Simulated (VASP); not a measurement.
A calculation with VASP 6.6.1 of TaRu (ASE script, structure from a CIF):

File run.py:

```python
from ase.calculators.vasp import Vasp
from ase.dft.bandgap import bandgap
from ase.io import read

atoms = read('TaRu.cif', primitive_cell=True, subtrans_included=False)
calc = Vasp(
    directory='calc',
    xc='pbe',
    pp='PBE',
    setups='recommended',
    prec='Accurate',
    encut=520,
    ediff=1e-06,
    ismear=0,
    sigma=0.02,
    lreal=False,
    lasph=True,
    nelm=80,
    algo='Normal',
    isif=2,
    lwave=False,
    lcharg=True,
    lelf=True,
    lvhar=True,
    kpts=[8, 8, 8],
    gamma=True,
)
atoms.calc = calc

print('energy (eV):', atoms.get_potential_energy())
print('free energy (eV):', atoms.get_potential_energy(force_consistent=True))
print('forces (eV/A):')
print(atoms.get_forces())
print('stress (eV/A^3, Voigt):', atoms.get_stress())
print('Fermi level (eV):', calc.get_fermi_level())
gap, top, bottom = bandgap(calc)
print('band gap (eV):', gap, 'from (spin, k, band)', top, 'to', bottom)
```

File TaRu.cif:

```cif
data_TaRu
_cell_length_a 3.18700000
_cell_length_b 3.18700000
_cell_length_c 3.18700000
_cell_angle_alpha 90.00000000
_cell_angle_beta 90.00000000
_cell_angle_gamma 90.00000000
_space_group_name_H-M_alt 'Pm-3m'
_space_group_name_Hall '-P 4 2 3'
_space_group_IT_number 221
loop_
_space_group_symop_operation_xyz
'x,y,z'
'-x,-y,-z'
'-y,x,z'
'y,-x,-z'
'-x,-y,z'
'x,y,-z'
'y,-x,z'
'-y,x,-z'
'x,-y,-z'
'-x,y,z'
'-y,-x,-z'
'y,x,z'
'-x,y,-z'
'x,-y,z'
'y,x,-z'
'-y,-x,z'
'z,x,y'
'-z,-x,-y'
'z,-y,x'
'-z,y,-x'
'z,-x,-y'
'-z,x,y'
'z,y,-x'
'-z,-y,x'
'-z,x,-y'
'z,-x,y'
'-z,-y,-x'
'z,y,x'
'-z,-x,y'
'z,x,-y'
'-z,y,x'
'z,-y,-x'
'y,z,x'
'-y,-z,-x'
'x,z,-y'
'-x,-z,y'
'-y,z,-x'
'y,-z,x'
'-x,z,y'
'x,-z,-y'
'-y,-z,x'
'y,z,-x'
'-x,-z,-y'
'x,z,y'
'y,-z,-x'
'-y,z,x'
'x,-z,y'
'-x,z,-y'
loop_
_atom_site_label
_atom_site_type_symbol
_atom_site_symmetry_multiplicity
_atom_site_Wyckoff_symbol
_atom_site_fract_x
_atom_site_fract_y
_atom_site_fract_z
_atom_site_occupancy
Ta1 Ta 1 b 0.5000000000 0.5000000000 0.5000000000 1
Ru1 Ru 1 a 0.0000000000 0.0000000000 0.0000000000 1
```

Potentials or basis: VASP PAW PBE potentials, release 64 (Ta_pv, Ru_pv).

Command:

```bash
$ python run.py
```

Problem. Write the same calculation in another form: native input, structure from a POSCAR.

Solution. As run:

Contents of INCAR:

```
PREC = Accurate ; ENCUT = 520
EDIFF = 1E-7 ; ISMEAR = 0
SIGMA = 0.02 ; LREAL = False
LASPH = True ; NELM = 80
ALGO = Normal ; ISIF = 2
LWAVE = False ; LCHARG = False
GGA = PE ; NBANDS = 20
```

KPOINTS

```
regular mesh
0
Gamma
  8 8 8
```

Contents of POSCAR:

```
TaRu
3.187
    1.000000000000      0.000000000000      0.000000000000
    0.000000000000      1.000000000000      0.000000000000
    0.000000000000      0.000000000000      1.000000000000
Ta Ru
1 1
Direct
    0.5000000000      0.5000000000      0.5000000000
    0.0000000000      0.0000000000      0.0000000000
```

Potentials or basis: VASP PAW PBE potentials, release 64 (Ta_pv, Ru_pv).

The run is started by

```console
$ cat potpaw_PBE.64/Ta_pv/POTCAR potpaw_PBE.64/Ru_pv/POTCAR > POTCAR
$ mpirun -np 1 vasp_std > vasp.out
```

Both were run:

|  | ASE script, structure from a CIF | native input, structure from a POSCAR |
| --- | --- | --- |
| Pressure | -2.8 GPa | -2.8 GPa |
| Band gap on the k mesh | none (metal or under the smearing width) | none (metal or under the smearing width) |

Keys that steer only the numerical path or the files written may differ.

Cost: of two timed runs behind this (PBE single point; inputs of 2 atoms), the shorter needed 9.2 s of wall time and the longer 9.3 s, on one MPI rank of Intel Xeon Platinum 8488C (Sapphire Rapids). The hosts were shared, so the times are rough.
